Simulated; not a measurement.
# Debugging a calculation of Mg

Intended: Mg, PBE, plane waves and PAW. The input:

```yaml
crystal:
  lattice:
    - [-1.83599163, 1.83599163, 1.67940402]
    - [1.83599163, -1.83599163, 1.67940402]
    - [1.83599163, 1.83599163, -1.67940402]
  atoms:
    - { symbol: Mg, position: [0.0, 0.0, 0.0] }
basis:
  ecutwfc: 420
kpoints:
  mp_grid: { grid: [16, 16, 16] }
hamiltonian:
  xc: pbe
scf:
  occupations: { method: gaussian, width: 0.1 }
  max_iter: 2
  convergence: { accept_max_iter: true }
  initial_density: { chi_scale: 0, normalization: atom }
output:
  forces: true
  stress: true
  eigenvalues: true
```

Output, shortened (HF is the Harris–Foulkes energy, dr2 the density residual in eV):

```text
Warning: output.stress: scf.convergence.accept_max_iter lets an SCF close with its threshold on dr2 unmet. What such a close leaves in the stress no threshold then bounds, and a free energy that looks settled does not show it. To mend it, remove scf.convergence.accept_max_iter
Pseudopotential: Mg, paw, valence charge 10, recommended cutoff 420 eV (normal)
Crystal: 1 atom, lattice volume = 22.644 Å³
Basis set: ecut = 420 eV, 433 PW (Γ), exchange–correlation on 48×48×48 points (8 copies of the dense FFT grid, shifted against one another)
Bands: 9, of which v1, the nominal top of the filled ones, is band 5 counted from 1 (4 counted from 0)
Symmetry: 16 space group operations
Space group: I4/mmm (ITA 139), of the structure as read, at distance tolerance 2.8e-5 Å
k-points: 349 of 4096
Initial density: superposition of atomic densities
SCF iter   1: HF=-1923.782076 eV  Δρ=1.32e-2  dr2=5.39e-2
SCF iter   2: F=-1923.774023 eV  HF=-1923.775900 eV  Δρ=6.45e-3  dr2=1.21e-2
stopped at the declared iteration budget: scf.max_iter = 2 spent with dr2 = 1.2e-2 eV against the standard gate 1.0e-7 eV (scf.convergence.accept_max_iter; the run is reported unconverged — every observable carries the unconverged density's error)
SCF 1 stopped at its iteration budget after 2 iterations (unconverged): F = -1923.774023 eV  dr2 = 1.21e-2
SCF stopped at the declared iteration budget after 2 iterations (unconverged)
Free energy (F): -1923.774023 eV
E sigma→0 (E₀):  -1923.773034 eV
Entropy (-TS):   -0.001980 eV (-1.980 meV/atom)
Fermi energy:    5.842138 eV
--- Forces (eV/Å), atoms counted from 1 ---
  atom   1  Mg    -0.00000000    -0.00000000    -0.00000000
--- Stress (GPa, compression-positive) ---
        0.338735       0.000000       0.000000
        0.000000       0.338735       0.000000
        0.000000       0.000000       0.893613
  P = ⅓ Tr σ = 0.5237 GPa (5.237 kbar)
```

Question: What is wrong, and how is it cured?

Answer: The fault is an unconverged density accepted at the iteration limit. The numbers come from a density that isn't self-consistent. The cure is a higher limit and no acceptance.

The change to the input (which also takes the starting density of the reference run):

```diff
 scf:
-  max_iter: 2
-  convergence: { accept_max_iter: true }
-  initial_density: { chi_scale: 0, normalization: atom }
```

Result of the mended run: a pressure of 0.56 GPa, no gap.

This form isn't the element's structure at ambient conditions.

Timing: of two timed runs behind this (1 unconverged or failed), the shorter lasted 2 s of wall time and the longer 2.5 s, on 2 threads (processor not recorded). The program was a development build.
